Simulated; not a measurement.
Relax this structure to zero stress and force, keeping its symmetry:

```
CELL_PARAMETERS angstrom
3.25259 1.87789 5.17345
-3.25259 1.87789 5.17345
0.00000 -3.75577 5.17345
ATOMIC_POSITIONS crystal
Na 0.11418 0.49664 0.70648
Na 0.48259 0.24986 0.95722
Na 0.24986 0.95722 0.48259
Na 0.65561 0.65561 0.65561
Na 0.49664 0.70648 0.11418
Na 0.70648 0.11418 0.49664
Na 0.95722 0.48259 0.24986
Sb 0.00095 0.00095 0.00095
O 0.21319 0.67751 0.88987
O 0.33782 0.07522 0.81279
O 0.07522 0.81279 0.33782
O 0.88987 0.21319 0.67751
O 0.67751 0.88987 0.21319
O 0.81279 0.33782 0.07522
```

Computed with DFT PBE, scalar-relativistic, plane waves, PAW.

Settings: cutoff 420 eV, Γ-centred mesh 6×6×6 on the computed 14-atom cell, Gaussian smearing of 0.02 eV; no spin polarisation.

What does it relax to?

The volume rises by 0.03 Å³/atom to 13.57 Å³/atom, and the energy falls by 0.2 meV/atom. Final structure:
```yaml
crystal:
  lattice:
    - [3.25588, 1.87978, 5.17484]
    - [-3.25588, 1.87978, 5.17484]
    - [0.00000, -3.75957, 5.17484]
  atoms:
    - { symbol: Na, position: [0.11193, 0.49903, 0.70624] }
    - { symbol: Na, position: [0.48230, 0.24804, 0.95889] }
    - { symbol: Na, position: [0.24804, 0.95889, 0.48230] }
    - { symbol: Na, position: [0.65306, 0.65306, 0.65306] }
    - { symbol: Na, position: [0.49903, 0.70624, 0.11193] }
    - { symbol: Na, position: [0.70624, 0.11193, 0.49903] }
    - { symbol: Na, position: [0.95889, 0.48230, 0.24804] }
    - { symbol: Sb, position: [0.00169, 0.00169, 0.00169] }
    - { symbol: O, position: [0.21364, 0.67852, 0.88880] }
    - { symbol: O, position: [0.33669, 0.07786, 0.81326] }
    - { symbol: O, position: [0.07786, 0.81326, 0.33669] }
    - { symbol: O, position: [0.88880, 0.21364, 0.67852] }
    - { symbol: O, position: [0.67852, 0.88880, 0.21364] }
    - { symbol: O, position: [0.81326, 0.33669, 0.07786] }
```

Cost: 1 run of about 2.7 core-minutes, on Intel Xeon 6975P-C (Granite Rapids) (shared hosts).